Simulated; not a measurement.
**Ta2H (C222)**

These are results of DFT PBE, scalar-relativistic, plane waves, PAW, not measurements.

Settings: cutoff 420 eV, Γ-centred mesh 16×16×10 on the computed 3-atom cell, Gaussian smearing of 0.10 eV; no spin polarisation.

The structure is relaxed at this level of theory with its symmetry kept. Whether it is the stable form of this composition wasn't checked.

Symmetry: C222, No. 21, orthorhombic system. The conventional cell has a = 3.424 Å, b = 4.771 Å, c = 4.798 Å, α = 90.00°, β = 90.00°, γ = 90.00°. Around Ta (site symmetry 2) lie 2 H at 1.94 Å. H (site symmetry 222) has 4 Ta at 1.94 Å as nearest neighbours.

* Volume per atom: 13.06 Å³
* Formation energy from the elements' standard states (uncorrected): -0.156 eV/atom
* Kohn–Sham band gap: none (metal)
* Density of states at the Fermi level: 1.55 states/eV per cell
* Löwdin character within 0.5 eV of the Fermi level: Ta 5d 89 %, unprojected 5 %
* Bader charges (e): Ta (2 in the cell) 0.34, H (1 in the cell) -0.69

Spin-orbit coupling is left out, which matters for the bands of heavy elements.

Cost: 1 run of about 2.4 core-minutes, on Arm Neoverse V1 (shared hosts).